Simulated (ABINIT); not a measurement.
MgSe:

```
CELL_PARAMETERS angstrom
0.00000 2.72550 2.72550
2.72550 0.00000 2.72550
2.72550 2.72550 0.00000
ATOMIC_POSITIONS crystal
Se 0.50000 0.50000 0.50000
Mg 0.00000 0.00000 0.00000
```

Base run:

```yaml
Program: ABINIT 10.8.3 (patched build)
Functional: PBE
Potentials_or_basis: SG15 NC PBE v1.2
Cutoff: 871 eV
k_mesh: 6 × 6 × 6
Occupations: fixed
Spin: no spin polarisation
```

Its results: band gap on the k mesh 1.79 eV, indirect (least direct gap 2.58 eV); pressure 1.9 GPa.

Q: The run is repeated on the same cell with these changes: functional from PBE to HSE06. What comes out?

A: Band gap on the k mesh 2.65 eV, indirect (least direct gap 3.56 eV); pressure 1.3 GPa.

HSE06 gives the wider gap, since exact exchange removes part of the self-interaction.

Caveats: Libxc's HSE differs a little from that of other programs (some runs); the potentials were made for another functional, which shifts forces and pressure (some runs).

A k mesh can miss the band edges.

Wall time of the runs with 2 atoms in the input: PBE single point, 2.2 s; HSE06 single point, 19 min. They ran on 8 MPI ranks of Arm Neoverse V2. Launch command: `mpirun --bind-to none -np 8 abinit run.abi > log 2>&1`. The times give a sense of scale, and aren't a controlled comparison. The hosts were shared with other jobs.
